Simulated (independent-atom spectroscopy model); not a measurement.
**HfPd₃: calculated X-ray and electron spectroscopy data**

Density 13.266 g/cm³ (from a cell in the Crystallography Open Database); formula mass 498 g/mol; mass fractions Hf 35.9 %, Pd 64.1 %.

**Photoelectron survey.** Peak areas are calculated for a homogeneous solid (computed cross sections, dipole angular factors, TPP-2M paths, tabulated binding energies of the elements, no chemical shifts). The TPP-2M gap parameter is set to 0, which shortens the paths if the solid is an insulator. At this photon energy non-dipole terms are ignored and TPP-2M is extrapolated. Listed are full shells bound by more than 14 eV, with kinetic energy above 150 eV and area above 1 % of the strongest (a doublet is listed only if both partners pass the cuts on binding and kinetic energy, and then whole if its stronger partner passes 1 %); Auger lines and the 2s levels of N, O and F are left out, and shallow levels are bands in real solids.

Conditions: photon energy 2984.3 eV, 45° between source and analyser.

```
binding energy (eV)  assignment  relative intensity
               14.2    Hf 4f7/2                 5.7
               15.9    Hf 4f5/2                 4.6
               29.9    Hf 5p3/2                 2.9
               38.0    Hf 5p1/2                 1.5
               50.9    Pd 4p3/2                12.1
               55.7    Pd 4p1/2                 6.6
               64.2       Hf 5s                 1.5
               87.1       Pd 4s                 6.7
              211.5    Hf 4d5/2                26.1
              220.0    Hf 4d3/2                18.6
              335.2    Pd 3d5/2                44.6
              340.5    Pd 3d3/2                31.0
              380.7    Hf 4p3/2                19.1
              438.2    Hf 4p1/2                 9.3
              532.3    Pd 3p3/2                67.6
              538.0       Hf 4s                 7.1
              559.9    Pd 3p1/2                35.8
              671.6       Pd 3s                29.1
             1662.0    Hf 3d5/2               100.0
             1716.0    Hf 3d3/2                69.3
             2107.0    Hf 3p3/2                36.9
             2365.0    Hf 3p1/2                13.1
             2601.0       Hf 3s                 6.0
```

**Core-loss edges.** Calculated core-loss signals from Born partial cross sections, each subshell integrated from its own tabulated edge; fine structure, white lines and giant resonances are missing. Listed are K, p, d and f edges from 35 to 3200 eV; where a pair is split by more than 0.35 of the window only the lower edge is given, and overlap of windows is ignored.

Conditions: 200 keV beam, collection semi-angle 20 mrad, window 100 eV.

```tsv
edge (eV)	assignment	relative intensity	cross section (b)
38	Hf O2	26.4	71100
51	Pd N2,3	100.0	89800
212	Hf N4,5	2.7	7150
335	Pd M4,5	17.5	15700
381	Hf N3	0.57	1520
532	Pd M2,3	2.5	2230
1662	Hf M5	0.16	434
2107	Hf M3	0.031	82.6
3173	Pd L3	0.049	43.8
```

**Photon attenuation.** Computed as the mass-weighted sum of elemental attenuation coefficients from the Elam tables.

```csv
hν (keV),μ/ρ (cm²/g),half-value layer (mm),photo (%),coherent (%),incoherent (%)
6.71,293.3,0.00178,98.5,1.5,0.0
17.48,46.73,0.0112,96.2,3.6,0.2
31.6,25.96,0.0201,96.7,2.9,0.4
50,7.640,0.0684,93.6,5.0,1.4
59.54,4.787,0.109,91.7,6.0,2.3
76,4.833,0.108,93.7,3.9,2.3
122.1,1.426,0.367,86.5,5.9,7.6
150,0.8579,0.609,81.1,6.7,12.2
356,0.1592,3.28,41.1,7.3,51.6
511,0.1038,5.03,25.2,5.6,69.2
```

**X-ray fluorescence.** Calculated with the Sherman equation for a thick sample under monochromatic light: primary fluorescence only, ideal detector. Only a fixed set of main lines is modelled (Kα, Kβ; from Sc Lℓ, Lη, Lα, Lβ1-4,6,15, Lγ1-3; from Gd Mα and Mβ, which are rough), and Siegbahn partners within 80 eV are merged at their weighted mean. Lines under 1 keV or 0.3 % are left out.

Conditions: 15 keV photons, incidence 45°, take-off 45° from the surface.

```csv
energy (keV),assignment,relative intensity,depth (μm)
1.645,"Hf Mα1,2",2.5,0.29
1.699,Hf Mβ,0.67,0.24
2.838,"Pd Lα1,2",3.2,0.47
2.990,Pd Lβ1,1.4,0.53
3.062,"Pd Lβ3,4",0.68,0.55
3.172,"Pd Lβ2,15",0.33,0.60
6.960,Hf Lℓ,3.5,1.6
7.893,"Hf Lα1,2",100.0,2.0
8.139,Hf Lη,1.7,2.2
8.905,Hf Lβ4,11.6,2.5
9.023,Hf Lβ6,1.4,2.6
9.023,Hf Lβ1,79.5,2.6
9.163,Hf Lβ3,15.8,2.7
9.346,"Hf Lβ2,15",23.5,2.8
10.516,Hf Lγ1,14.5,2.6
10.866,"Hf Lγ2,3",6.4,2.5
```

The depth is the 1/e sampling depth of each line in this geometry.
